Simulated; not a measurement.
Debugging a phonon calculation by linear response of Al, space group P6_3/mmc (unnamed code's Python interface).

`run_dfpt.py`:
```python
"""Zone-centre and zone-boundary phonons of Al by linear response."""

from pathlib import Path

import dft as az
import numpy as np

CUTOFF_EV = 420
OCCUPATIONS = "fermi_dirac"
SCF_TOL = 1e-10
KGRID = (12, 12, 4)

structure = (
    az.Lattice.of([2.82707702, 0.0, 0.0], [-1.41353851, 2.44832052, 0.0], [0.0, 0.0, 9.18599307])
    .atom("Al", [0.0, 0.0, 0.0])
    .atom("Xx", [1 / 3, 2 / 3, 0.25])
    .atom("Al", [0.0, 0.0, 0.5])
    .atom("Al", [2 / 3, 1 / 3, 0.75])
)

base = (
    structure.calculation()
    .functional(az.Functional.LDA)
    .basis(CUTOFF_EV)
    .occupations(OCCUPATIONS)
    .scf(tolerance=SCF_TOL)
    .kpoints(*KGRID)
    .phonons("dfpt", points=[(0, 0, 0), (0.5, 0.5, 0), (0, 0, 0.5)])
)
out = base.run(threads=1, pin="off", runs_dir="runs")
ph = out.phonons

for q in ph.qpoints:
    print("q =", np.round(q.q_frac, 3), "1/cm:", " ".join(f"{w:.1f}" for w in q.omega_inv_cm))
```

```console
$ python run_dfpt.py
Traceback (most recent call last):
  File "run_dfpt.py", line 16, in <module>
    .atom("Xx", [1 / 3, 2 / 3, 0.25])
     ~~~~^^^^^^^^^^^^^^^^^^^^^^^^^^^^
  ...
dft.errors.InputError: .atom('Xx'): `Xx` is not an element symbol (H … Og, case-exact)
```
(Library frames cut from the traceback.)

Why does it end like this?

The fault: the element symbol isn't valid. The change:

```diff
--- before
+++ after
@@ -15,3 +15,3 @@
     .atom("Al", [0.0, 0.0, 0.0])
-    .atom("Xx", [1 / 3, 2 / 3, 0.25])
+    .atom("Al", [1 / 3, 2 / 3, 0.25])
     .atom("Al", [0.0, 0.0, 0.5])
```

With that change:

```console
$ python run_dfpt.py
q = [0. 0. 0.] 1/cm: -0.0 -0.0 0.0 86.1 86.1 114.6 114.6 149.6 149.6 229.1 230.4 324.6
q = [0.5 0.5 0. ] 1/cm: 136.5 155.9 168.7 176.2 176.6 194.8 225.8 228.0 286.4 287.9 326.4 327.3
q = [0.  0.  0.5] 1/cm: 51.0 51.0 51.0 51.0 122.6 122.6 134.2 134.2 134.2 134.2 288.8 288.8
```

Caveats:
- The cell isn't relaxed first, so the values belong to this volume.
- This isn't the structure that Al takes at ambient conditions.
- The structure is taken as given; imaginary modes can come from an unrelaxed or unstable start. Phonons of metals also depend on mesh and smearing.
- Run time: 110 s on 1 thread of Arm Neoverse V2, on a shared host, peak memory 0.84 GiB.
